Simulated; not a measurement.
ZnSe: energy above lowest point as volume scale varies

All results are calculated. Free energy against uniform scaling of the volume at fixed shape and fractions; periodic cell, basis, potentials, k mesh and filling as listed.

The cell before it is scaled or strained (space group P4/nmm, No. 129):
```
ZnSe
1.0
      4.1077     0.0000     0.0000
      0.0000     4.1077     0.0000
      0.0000     0.0000     6.0704
Zn Se
2 2
Direct
  0.00000 0.00000 0.00000
  0.50000 0.50000 0.00000
  0.00000 0.50000 0.24628
  0.50000 0.00000 0.75372
```

Settings of every row: functional LDA; dispersion none; potentials PAW; wave cutoff 500 eV; density cutoff 2000 eV; k mesh 6x6x4; k shift 0x0x0; occupations fixed; smearing width 0 eV; spin none.

Limits: a layered crystal: even scaling strains the bonds within the layers, so this curve is stiffer than the crystal under pressure; the cell comes from a prototype or a list of computed structures and needn't be the stable phase.

```csv
row,volume scale,V (Å³/atom),energy above lowest point (meV/atom)
1,0.9,23.046,0.3
2,0.925,23.686,0
3,0.95,24.326,6.2
4,0.975,24.967,18.1
5,1,25.607,34.7
6,1.025,26.247,?
7,1.05,26.887,79.9
8,1.075,27.527,107.3
9,1.1,28.167,137.3
```

Question: what energy above lowest point should row 6 give?

Worked fit of energy above lowest point. Take u = (V_r/V)^(2/3) − 1 with V_r = 25.287 Å³ an atom, which is twice the finite (Eulerian) strain; such expansions in the strain, on which the Birch-Murnaghan equation of state is built, carry the rest volume and the bulk modulus. The shown rows have u = 0.06382, 0.04457, 0.02617, 0.00853, -0.00835, -0.04008, -0.05501, -0.06938. Least squares give energy above lowest point = 25.84 − 989 × u + 9071 × u² + 2445 × u³ meV/atom; a parabola predicts inner rows, each left out in turn, worse (root mean square 0.17 against 0.031 meV/atom). All shown rows lie on it to the printed digit. Its lowest point lies at u = 0.0534, or V = 23.39 Å³ an atom, and the curvature there gives the bulk modulus at fixed shape and fractions, B = (4/9)(1 + u)² E″(u)/V = 63.9 GPa. Letting shape and atoms relax would as a rule lower it, by much in layered, chain or molecular crystals. The withheld row has u = -0.02453, so the fit gives 25.84 − 989 × (-0.02453) + 9071 × (-0.02453)² + 2445 × (-0.02453)³ = 55.5 meV/atom.

The calculation gave 55.5 meV/atom. The fit meets it to the printed digit.

Cost: 9 timed runs behind this (inputs of 4 atoms) took 5.9 to 6.8 s of wall time each (median 6.3 s), on one thread of Arm Neoverse V2. The hosts were shared with other jobs. The program was a development build.
